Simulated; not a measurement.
Sensitivity of the gradients in BaZrB2O6 to the input

Cell: a COD entry.

```yaml
crystal:
  lattice:
    - [2.58350, 1.49158, 11.30433]
    - [-2.58350, 1.49158, 11.30433]
    - [0.00000, -2.98317, 11.30433]
  atoms:
    - { symbol: Ba, position: [0.00000, 0.00000, 0.00000] }
    - { symbol: Ba, position: [0.50000, 0.50000, 0.50000] }
    - { symbol: Zr, position: [0.25011, 0.25011, 0.25011] }
    - { symbol: Zr, position: [0.75011, 0.75011, 0.75011] }
    - { symbol: B, position: [0.11900, 0.11900, 0.11900] }
    - { symbol: B, position: [0.61900, 0.61900, 0.61900] }
    - { symbol: B, position: [0.38070, 0.38070, 0.38070] }
    - { symbol: B, position: [0.88070, 0.88070, 0.88070] }
    - { symbol: O, position: [0.58260, 0.47520, 0.08160] }
    - { symbol: O, position: [0.08160, 0.58260, 0.47520] }
    - { symbol: O, position: [0.47520, 0.08160, 0.58260] }
    - { symbol: O, position: [0.58160, 0.97520, 0.08260] }
    - { symbol: O, position: [0.97520, 0.08260, 0.58160] }
    - { symbol: O, position: [0.08260, 0.58160, 0.97520] }
    - { symbol: O, position: [0.42100, 0.91460, 0.02350] }
    - { symbol: O, position: [0.02350, 0.42100, 0.91460] }
    - { symbol: O, position: [0.91460, 0.02350, 0.42100] }
    - { symbol: O, position: [0.52350, 0.41460, 0.92100] }
    - { symbol: O, position: [0.41460, 0.92100, 0.52350] }
    - { symbol: O, position: [0.92100, 0.52350, 0.41460] }
```

Sites (sets of like atoms) are named by element and the number of their first atom in this list.

Reference run. Level of theory: DFT, PBE, plane waves and PAW, scalar-relativistic, 420 eV cutoff, Γ-centred 5×5×5 k-points, Fermi–Dirac smearing 0.02 eV.

Q: The input is changed as follows: `kpoints.mp_grid.grid`: [5, 5, 5] → [2, 2, 2]; `basis.ecutrho_ratio`: not typed → 12; `scf.mixing.algorithm`: not typed → broyden; `scf.mixing.beta`: not typed → 0.7. What happens to V_zz (10²¹ V/m²) and η?

A: 

| site | atom | V_zz reference | η reference | V_zz changed | η changed |
| --- | --- | --- | --- | --- | --- |
| Ba | 1 | 2.00 | 0.00 | 2.07 | 0.00 |
| Zr | 3 | -0.72 | 0.00 | -0.60 | 0.00 |
| B5 | 5 | 2.56 | 0.00 | 2.58 | 0.00 |
| B7 | 7 | 2.59 | 0.00 | 2.61 | 0.00 |
| O9 | 9 | -5.11 | 0.90 | -5.14 | 0.89 |
| O15 | 15 | -5.20 | 0.99 | -5.22 | 0.99 |

The largest change of V_zz is on Zr, from -0.72 to -0.60. In per cent, |V_zz| changes by +4 on Ba, -16 on Zr, +1 on B, 0 on O (all sites that start above 0.5). SCF iterations: 8 and 7. In the changed run the k-mesh is coarser than the standard one, so its values aren't converged ones.

On the reference run: At this cell the principal stresses reach 5 GPa in size with PBE, which can matter for small gradients. The largest force is 0.6 eV/Å, so the atoms aren't at the calculated equilibrium and relaxing them would move these values. Without spin–orbit coupling (the program notes it for Ba and Zr) the gradients can shift by some per cent, and by up to a factor of two, as the program warns.

Time and hardware: of two timed runs behind this (inputs of 20 atoms), the shorter took 16 s of wall time and the longer 71 s, on one thread of Arm Neoverse V1. Launch command: `dft run input.yaml --threads 1 --pin off --max-ram 3072MiB --backend cpu --events-out ev --progress --plain --runs-dir out`. The hosts were shared, so the times are rough. The program was a development build.
